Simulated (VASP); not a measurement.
# TiSi (Cmmm) in VASP: a series of runs

The runs below take TiSi through single point, with PBEsol.

Everything below comes from runs of VASP 6.6.1. Logs are shortened: lines on timing, memory, paths and dates and some standing lists are left out, and cuts for length are marked.

## 1. The cell of the first run

Symmetry: Cmmm, No. 65, orthorhombic system. Conventional cell: a = 3.529 Å, b = 4.516 Å, c = 4.020 Å, α = 90.00°, β = 90.00°, γ = 90.00°. Around Ti (site symmetry mmm) lie 8 Si at 2.67 to 3.02 Å and 4 Ti at 2.87 Å. Si (site symmetry mmm) has 8 Ti at 2.67 to 3.02 Å and 4 Si at 2.87 Å as nearest neighbours.

The cell comes from a database or a generator and needn't be the stable form of this composition.

## 2. Single point, PBEsol (strained and moved within the space group)

Contents of INCAR:

```
SYSTEM = TiSi
PREC     = Accurate       ! precision mode
ENCUT    = 520            ! plane-wave cutoff, eV
EDIFF    = 1E-7           ! SCF threshold, eV
ISMEAR   = 0              ! smearing method
SIGMA    = 0.1            ! smearing width, eV
LREAL    = .FALSE.        ! projectors in reciprocal space
LASPH    = .TRUE.         ! aspherical terms in the spheres
NELM     = 100            ! most SCF steps
ALGO     = Fast           ! electronic algorithm
ISIF     = 2              ! what is computed and relaxed
LWAVE    = .FALSE.        ! write WAVECAR
LCHARG   = .FALSE.        ! write CHGCAR
GGA      = PS             ! functional
NBANDS   = 15             ! bands
```

Contents of KPOINTS:

```
regular mesh
0
G
  16 16 12
  0 0 0
```

Contents of POSCAR:

```
TiSi
1.0
    1.7644895741     -2.2580224712      0.0000000000
    1.7644895741      2.2580224712      0.0000000000
    0.0000000000      0.0000000000      4.0198833332
Ti Si
1 1
Direct
    0.5000000000      0.5000000000      0.0000000000
    0.0000000000      0.0000000000      0.5000000000
```

Potentials or basis: VASP PAW PBE potentials, release 64 (Ti_sv, Si).

Started as:

```sh
$ cat potpaw_PBE.64/Ti_sv/POTCAR potpaw_PBE.64/Si/POTCAR > POTCAR
$ mpirun -np 1 vasp_std > vasp.out
```

OUTCAR:

```text
SYSTEM = TiSi
   PREC = Accurate
   ENCUT = 520
   EDIFF = 1E-7
   ISMEAR = 0
   LREAL = .FALSE.
   LASPH = .TRUE.
   NELM = 100
   ISIF = 2
   GGA = PS

 ion  position               nearest neighbor table
   1  0.500  0.500  0.000-   2 2.67   2 2.67   2 2.67   2 2.67   2 3.02   2 3.02   2 3.02   2 3.02

   2  0.000  0.000  0.500-   1 2.67   1 2.67   1 2.67   1 2.67   1 3.02   1 3.02   1 3.02   1 3.02

  LATTYP: Found a base centered orthorhombic cell.
 ALAT       =     3.5289791482
 B/A-ratio  =     1.2797029262
 C/A-ratio  =     1.1391065700

  Lattice vectors:

 A1 = (   1.7644895741,  -2.2580224712,   0.0000000000)
 A2 = (   1.7644895741,   2.2580224712,   0.0000000000)
 A3 = (   0.0000000000,   0.0000000000,   4.0198833332)

Analysis of symmetry for initial positions (statically):
=====================================================================
 Subroutine PRICEL returns:
 Original cell was already a primitive cell.

 Routine SETGRP: Setting up the symmetry group for a
 base centered orthorhombic supercell.

 Subroutine GETGRP returns: Found  8 space group operations
 (whereof  8 operations were pure point group operations)
 out of a pool of  8 trial point group operations.

The static configuration has the point symmetry D_2h.

Analysis of symmetry for dynamics (positions and initial velocities):
=====================================================================
 Subroutine PRICEL returns:
 Original cell was already a primitive cell.

 Routine SETGRP: Setting up the symmetry group for a
 base centered orthorhombic supercell.

 Subroutine GETGRP returns: Found  8 space group operations
 (whereof  8 operations were pure point group operations)
 out of a pool of  8 trial point group operations.

The dynamic configuration has the point symmetry D_2h.

 Subroutine INISYM returns: Found  8 space group operations
 (whereof  8 operations are pure point group operations),
 and found     1 'primitive' translations

----------------------------------------------------------------------------------------

                                     Primitive cell

  volume of cell :      32.0325

  direct lattice vectors                    reciprocal lattice vectors
     1.764489574 -2.258022471  0.000000000     0.283368067 -0.221432694  0.000000000
     1.764489574  2.258022471  0.000000000     0.283368067  0.221432694  0.000000000
     0.000000000  0.000000000  4.019883333     0.000000000  0.000000000  0.248763438

  length of vectors
     2.865674255  2.865674255  4.019883333     0.359624665  0.359624665  0.248763438

  position of ions in fractional coordinates (direct lattice)
     0.500000000  0.500000000  0.000000000
     0.000000000  0.000000000  0.500000000

  ion indices of the primitive-cell ions
   primitive index   ion index
                 1           1
                 2           2

----------------------------------------------------------------------------------------

 KPOINTS: regular mesh

Automatic generation of k-mesh.
 Grid dimensions read from file:
 generate k-points for:   16   16   12

 Generating k-lattice:

  Cartesian coordinates                     Fractional coordinates (reciprocal lattice)
     0.017710504 -0.013839543  0.000000000     0.062500000  0.000000000  0.000000000
     0.017710504  0.013839543  0.000000000     0.000000000  0.062500000  0.000000000
     0.000000000  0.000000000  0.020730287     0.000000000  0.000000000  0.083333333

  Length of vectors
     0.022476542  0.022476542  0.020730287

  Shift w.r.t. Gamma in fractional coordinates (k-lattice)
     0.000000000  0.000000000  0.000000000

 Subroutine IBZKPT returns following result:
 ===========================================

 Found    511 irreducible k-points:

 Following reciprocal coordinates:
            Coordinates               Weight
  0.000000  0.000000  0.000000      1.000000
  0.062500  0.000000  0.000000      4.000000
  0.125000  0.000000  0.000000      4.000000
  0.187500  0.000000  0.000000      4.000000
  0.250000  0.000000  0.000000      4.000000
  0.312500  0.000000  0.000000      4.000000
[... 16 lines left out ...]
 -0.125000  0.062500  0.000000      4.000000
 -0.062500  0.062500  0.000000      2.000000
 [... further k-points ...]
   k-points           NKPTS =    511   k-points in BZ     NKDIM =    511   number of bands    NBANDS=     15
   number of dos      NEDOS =    301   number of ions     NIONS =      2
   total plane-waves  NPLWV =  17280
   dimension x,y,z NGX =    24 NGY =   24 NGZ =   30
   dimension x,y,z NGXF=    48 NGYF=   48 NGZF=   60
   ions per type =               1   1
   NGX,Y,Z   is equivalent  to a cutoff of  13.92, 13.92, 12.41 a.u.
   NGXF,Y,Z  is equivalent  to a cutoff of  27.85, 27.85, 24.81 a.u.
 SYSTEM =  TiSi
   PREC   = accura    normal or accurate (medium, high low for compatibility)
   ISTART =      0    job   : 0-new  1-cont  2-samecut
   ICHARG =      2    charge: 1-file 2-atom 10-const
   ISPIN  =      1    spin polarized calculation?
   LNONCOLLINEAR =      F non collinear calculations
   LSORBIT =      F    spin-orbit coupling
   LASPH  =      T    aspherical Exc in radial PAW
   ENCUT  =  520.0 eV  38.22 Ry    6.18 a.u.   5.33  5.33  7.47*2*pi/ulx,y,z
   NELM   =    100;   NELMIN=  2; NELMDL= -5     # of ELM steps
   EDIFF  = 0.1E-06   stopping-criterion for ELM
   LREAL  =      F    real-space projection
   EDIFFG = 0.1E-05   stopping-criterion for IOM
   NSW    =      0    number of steps for IOM
   IBRION =     -1    ionic relax: 0-MD 1-quasi-New 2-CG
   NFREE  =      0    steps in history (QN), initial steepest desc. (CG)
   ISIF   =      2    stress and relaxation
   ISYM   =      2    0-nonsym 1-usesym 2-fastsym
   POTIM  = 0.5000    time-step for ionic-motion
   TEBEG  =    0.0;   TEEND  =   0.0 temperature during run
   PSTRESS=    0.0 pullay stress
   NELECT =      16.0000    total number of electrons
   NUPDOWN=      -1.0000    fix difference up-down
   EMIN   =  10.00;   EMAX   =-10.00  energy-range for DOS
   EFERMI =   0.00;   METHOD = LEGACY
   ISMEAR =     0;   SIGMA  =   0.10  broadening in eV -4-tet -1-fermi 0-gaus
   EFERMI_NEDOS =   21; number of points for ismear=-14 and -15
   IALGO  =     68    algorithm
   IMIX   =      4    mixing-type and parameters
     AMIX     =   0.40;   BMIX     =  1.00
     AMIX_MAG =   1.60;   BMIX_MAG =  1.00
  volume/ion in A,a.u.               =      16.02       108.08
  Fermi-wavevector in a.u.,A,eV,Ry     =   1.298926  2.454615 22.955884  1.687210
  Thomas-Fermi vector in A             =   2.430223
   LORBIT       =      0    0 simple, 1 ext, 2 COOP (PROOUT), +10 PAW based schemes
   GGA     = PS    functional components
   LHFCALC =     F    Hartree Fock is set to
   AEXX    =    0.0000 exact exchange contribution
   IVDW    =     0    specifies the selected vdW correction
   LEPSILON=     F    determine dielectric tensor
   LRPA    =     F    only Hartree local field effects (RPA)
 non-spin polarized calculation
 RMM-DIIS sequential band-by-band and
 Gauss-broadening in eV      SIGMA  =   0.10
  energy-cutoff  :      520.00
  volume of cell :       32.03
 maximum number of plane-waves:       884
 NGX is ok and might be reduce to    24
   NGX = 11   NGY = 11   NGZ = 15

 number of electron      15.9999998 magnetization

 Free energy of the ion-electron system (eV)
  ---------------------------------------------------
  ext. energy  EPLUGINS =         0.00000000
  ---------------------------------------------------
  free energy    TOTEN  =       -15.11799582 eV

  energy without entropy =      -15.11001710  energy(sigma->0) =      -15.11400646

 E-fermi :   8.8306     XC(G=0): -11.4233

 val. band max:        8.8201278484   @ k =   0.5000   0.2500   0.5000
 cond. band min:       8.8307136555   @ k =   0.4375   0.3125   0.1667
 fundamental gap:      0.0105858071
 Fermi energy:         8.8305728003

 k-point     1 :       0.0000    0.0000    0.0000
  band No.  band energies     occupation
      1     -47.7163      2.00000
      2     -24.2174      2.00000
      3     -23.8463      2.00000
      4     -23.7398      2.00000
      5      -2.2474      2.00000
      6       6.6436      2.00000
      7       6.9727      2.00000
      8       8.2557      2.00000
      9      10.3880      0.00000
     10      11.1807      0.00000
     11      11.2256      0.00000
     12      13.9921      0.00000
     13      14.1760      0.00000
     14      15.2070      0.00000
     15      17.5976      0.00000

 k-point     2 :       0.0625    0.0000    0.0000
  band No.  band energies     occupation
      1     -47.7143      2.00000
      2     -24.2152      2.00000
      3     -23.8543      2.00000
      4     -23.7482      2.00000
      5      -2.1715      2.00000
      6       6.7099      2.00000
      7       6.9369      2.00000
      8       8.2497      2.00000
      9      10.4587      0.00000
     10      11.1700      0.00000
     11      11.1777      0.00000
     12      13.4695      0.00000
     13      14.3262      0.00000
     14      14.9436      0.00000
     15      18.1119      0.00000

 k-point     3 :       0.1250    0.0000    0.0000
  band No.  band energies     occupation
      1     -47.7086      2.00000
      2     -24.2092      2.00000
      3     -23.8844      2.00000
      4     -23.7647      2.00000
      5      -1.9450      2.00000
      6       6.8393      2.00000
      7       6.8917      2.00000
      8       8.1862      2.00000
      9      10.6488      0.00000
     10      11.0410      0.00000
     11      11.1854      0.00000
     12      12.4265      0.00000
     13      14.3103      0.00000
     14      14.9166      0.00000
     15      18.8017      0.00000
[... 343 lines left out ...]
 k-point    23 :      -0.1250    0.0625    0.0000
  band No.  band energies     occupation
      1     -47.7071      2.00000
      2     -24.2080      2.00000
      3     -23.8789      2.00000
      4     -23.7786      2.00000
      5      -1.9441      2.00000
      6       6.9134      2.00000
      7       6.9326      2.00000
      8       8.3584      2.00000
      9      10.3334      0.00000
     10      10.7108      0.00000
     11      11.3801      0.00000
     12      12.7145      0.00000
     13      14.2217      0.00000
     14      15.1297      0.00000
     15      18.8472      0.00000

 k-point    24 :      -0.0625    0.0625    0.0000
  band No.  band energies     occupation
      1     -47.7125      2.00000
      2     -24.2136      2.00000
      3     -23.8561      2.00000
      4     -23.7587      2.00000
      5      -2.1331      2.00000
      6       6.7516      2.00000
      7       6.9702      2.00000
      8       8.3287      2.00000
      9      10.3248      0.00000
     10      10.9663      0.00000
     11      11.2816      0.00000
     12      13.5401      0.00000
     13      14.1134      0.00000
     14      15.1178      0.00000
     15      18.2686      0.00000

 [... further k-points ...]
[... 5 lines left out ...]
  --------------------------------------------------------------------------------------
  -------------------------------------------------------------------------------------
  Total       -1.7329955     -2.6408724     -3.3980427      0.0000000      0.0000000      0.0000000
  in kB      -86.6796624   -132.0891685   -169.9607399      0.0000000      0.0000000      0.0000000
  external PRESSURE =    -129.5765236 kB  Pullay stress =       0.0000000 kB

 VOLUME and BASIS-vectors are now :
 -----------------------------------------------------------------------------
  energy-cutoff  :      520.00
  volume of cell :       32.03
      direct lattice vectors                 reciprocal lattice vectors
     1.764489574 -2.258022471  0.000000000     0.283368067 -0.221432694  0.000000000
     1.764489574  2.258022471  0.000000000     0.283368067  0.221432694  0.000000000
     0.000000000  0.000000000  4.019883333     0.000000000  0.000000000  0.248763438

 POSITION                                       TOTAL-FORCE (eV/Angst)
 -----------------------------------------------------------------------------------
      1.76449      0.00000      0.00000         0.000000     -0.000000      0.000000
      0.00000      0.00000      2.00994        -0.000000      0.000000      0.000000
 -----------------------------------------------------------------------------------
    total drift:                               -0.000000     -0.000000     -0.000000

  FREE ENERGIE OF THE ION-ELECTRON SYSTEM (eV)
  ---------------------------------------------------
  free  energy   TOTEN  =       -15.1179958177 eV

  energy  without entropy=      -15.1100170984  energy(sigma->0) =      -15.11400646
```

Run time: 4.6 min. Hardware: 1 thread of Intel Xeon Platinum 8488C (Sapphire Rapids), shared host; peak memory 0.35 GiB.

Results:

```
Free energy            : -15.1180 eV
Pressure               : -13.0 GPa
Band gap on the k mesh : none (metal or under the smearing width)
```

Levels at points of the mesh, in eV from the Fermi level:
```csv
k point,band 5,band 6,band 7,band 8,band 9,band 10,band 11,band 12
"(0.00, 0.00, 0.00)",-11.08,-2.19,-1.86,-0.57,1.56,2.35,2.40,5.16
"(0.50, 0.00, 0.00)",-7.14,-5.71,-2.63,-0.89,2.09,2.09,3.88,4.54
"(0.50, 0.50, 0.00)",-5.57,-3.78,-1.07,-0.79,-0.35,0.10,2.69,2.74
"(0.00, 0.00, 0.50)",-9.97,-6.08,-0.38,0.32,0.71,2.02,2.49,7.58
"(0.50, 0.00, 0.50)",-7.37,-4.39,-2.27,-1.61,1.13,1.67,2.16,2.82
"(0.50, 0.50, 0.50)",-4.56,-3.65,-3.26,-2.26,1.73,1.96,3.34,3.45
```

Caveat: the PAW data sets were made with another functional, which shifts forces and pressure a little.

(Continued in part 2 of 2.)
